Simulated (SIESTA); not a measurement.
The system is InRh.

```
In Rh
1.0
     3.19600    0.00000    0.00000
     0.00000    3.19600    0.00000
     0.00000    0.00000    3.19600
In Rh
1 1
Cartesian
  1.5980 1.5980 1.5980
  0.0000 0.0000 0.0000
```

| Item | Value |
| --- | --- |
| Program | SIESTA 5.4.2 |
| Task | single point |
| Functional | PBE |
| Potentials or basis | PseudoDojo 0.4 standard (PBE files) |
| Basis | DZP (energy shift 0.003 Ry; two zetas on semicore shells) |
| Grid cutoff | 800 Ry |
| Energy shift | 0.003 Ry |
| k mesh | 8 × 8 × 8 |
| Occupations | fermi-dirac, width 0.05 eV |
| Spin | no spin polarisation |

On this cell: pressure 7.8 GPa; largest force zero by symmetry; band gap on the k mesh none (metal or under the smearing width).

The same run follows on a disturbed copy (atoms moved at random, drawn with an rms of 0.05 Å):

```
In Rh
1.0
     3.19600    0.00000    0.00000
     0.00000    3.19600    0.00000
     0.00000    0.00000    3.19600
In Rh
1 1
Direct
  0.47901 0.49434 0.48482
  0.99671 0.98685 0.99456
```

Question: What changes?

Answer: The energy (extrapolated to zero smearing) moves by +9.2 meV/atom; pressure 8.1 GPa; largest force 0.536 eV/Å; band gap on the k mesh none (metal or under the smearing width).

Forces on the atoms (eV/Å):
```
In   0.438 -0.187  0.241
Rh  -0.439  0.190 -0.242
```

Stress tensor (GPa, compression positive):
```
 7.97 -0.23  0.29
-0.23  8.20 -0.18
 0.29 -0.18  8.19
```

Caveats: the basis of atomic orbitals isn't converged, which shifts pressures, moduli and gaps.

Run times: two timed runs behind this (PBE single point; inputs of 2 atoms) took 3 min of wall time each, on one thread of Arm Neoverse V1. Launch command of the longer: `siesta InRh.fdf > InRh.out 2>&1`. The hosts were shared with other jobs.
